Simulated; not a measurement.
# LaSb in the rocksalt structure

**What was measured.** A cell as deposited of cubic LaSb (space group Fm-3m), temperature not stated, from the Crystallography Open Database (1990), has a = 6.490 Å and 34.17 Å³/atom.

Level of theory: DFT, r²SCAN, scalar-relativistic, no spin polarisation; plane waves to 500 eV with PAW datasets, 10×10×10 k-mesh, Gaussian smearing of 0.05 eV; PAW files: the program's generated set soft_2.

```cif
data_structure
_symmetry_space_group_name_H-M 'Fm-3m'
_symmetry_Int_Tables_number 225
_cell_length_a 6.5609
_cell_length_b 6.5609
_cell_length_c 6.5609
_cell_angle_alpha 90.000
_cell_angle_beta 90.000
_cell_angle_gamma 90.000
_cell_volume 282.41
loop_
_atom_site_label
_atom_site_type_symbol
_atom_site_symmetry_multiplicity
_atom_site_Wyckoff_symbol
_atom_site_fract_x
_atom_site_fract_y
_atom_site_fract_z
_atom_site_occupancy
La1 La 4 b 0.50000 0.00000 0.00000 1
Sb1 Sb 4 a 0.00000 0.00000 0.00000 1
```

The start was a prototype's sites filled with these elements; the Crystallography Open Database holds the compound in this structure.

The cell above was scaled in volume, its shape and atoms being fixed by the lattice's symmetry. Energies are counted from the cell above.

Cell and atoms are those of this level's equilibrium.

```tsv
V (Å³/atom)	ΔE (meV/atom)	P from the stress (GPa)
33.890	11.12	2.52
34.596	2.85	1.24
35.302	0.00	0.07
36.008	2.07	-0.99
36.714	8.59	-1.94
37.773	25.69	-3.20
```

Q: Do the energies and the pressures agree? Compare −ΔE/ΔV between neighbouring points (1 meV/Å³ = 0.1602 GPa) with the mean of their pressures.

A: 
```json
{"interval (Å³/atom)": "33.89 to 34.60", "−ΔE/ΔV (GPa)": "1.9", "mean P (GPa)": "1.9"}
{"interval (Å³/atom)": "34.60 to 35.30", "−ΔE/ΔV (GPa)": "0.6", "mean P (GPa)": "0.7"}
{"interval (Å³/atom)": "35.30 to 36.01", "−ΔE/ΔV (GPa)": "-0.5", "mean P (GPa)": "-0.5"}
{"interval (Å³/atom)": "36.01 to 36.71", "−ΔE/ΔV (GPa)": "-1.5", "mean P (GPa)": "-1.5"}
{"interval (Å³/atom)": "36.71 to 37.77", "−ΔE/ΔV (GPa)": "-2.6", "mean P (GPa)": "-2.6"}
```
They differ by 0.02 GPa at most.

Q: What do the two routes give for V0, B0 and B0′?

A: A third-order Birch–Murnaghan fit of the energies: V0 = 35.34 Å³/atom, B0 = 55 GPa, B0′ = 4.2. A polynomial of P in ln V, with B = −dP/d ln V at P = 0: V0 = 35.35 Å³/atom, B0 = 55 GPa, B0′ = 3.9.

Gaps on the mesh from the smallest volume to the largest (eV): metal, metal, metal, metal, metal, 0.01.

B0·V0 = 55.4 GPa × 35.34 Å³ = 12.21 eV/atom sets the scale: near the minimum ΔE ≈ ½ B0 V0 x², with x = V/V0 − 1, and a pressure of 0.6 GPa squeezes the volume by about 1 %. At the ends of the curve: x = −4.1 % predicts 10.3 meV/atom and the run gives 11.1; x = +6.9 % predicts 28.8 meV/atom and the run gives 25.7. Compression costs more and expansion less than the parabola says, since the crystal stiffens as it shrinks; B0′ measures that.

**Against experiment.** r²SCAN gives 6.561 Å and 35.30 Å³/atom, +3.3 % in volume (+1.1 % in length) from the database's cell. The static lattice lacks zero-point motion and thermal expansion, roughly 0.6 to 1.6 % in volume at 300 K (room temperature assumed) by Grüneisen's rule, γ·3k_BT/(B0·V0) with γ of 1 to 2.5, so this level's own overestimate is larger than the figure, nearer 3.9 to 4.9 %.

For elements this heavy, spin–orbit coupling would shift levels and gaps; it isn't included here.

Cost: 6 of the runs behind this (r2SCAN single point; inputs of 2 atoms) took 2.9 to 15 s of wall time each (median 4 s), on 2 threads of Intel Xeon Platinum 8488C (Sapphire Rapids). Launch command: `dft run input.yaml --threads 2 --pin off --max-ram 3072MiB --backend cpu --events-out ev --progress --plain --runs-dir out`. The hosts were shared, so the times are rough. The program was a development build.
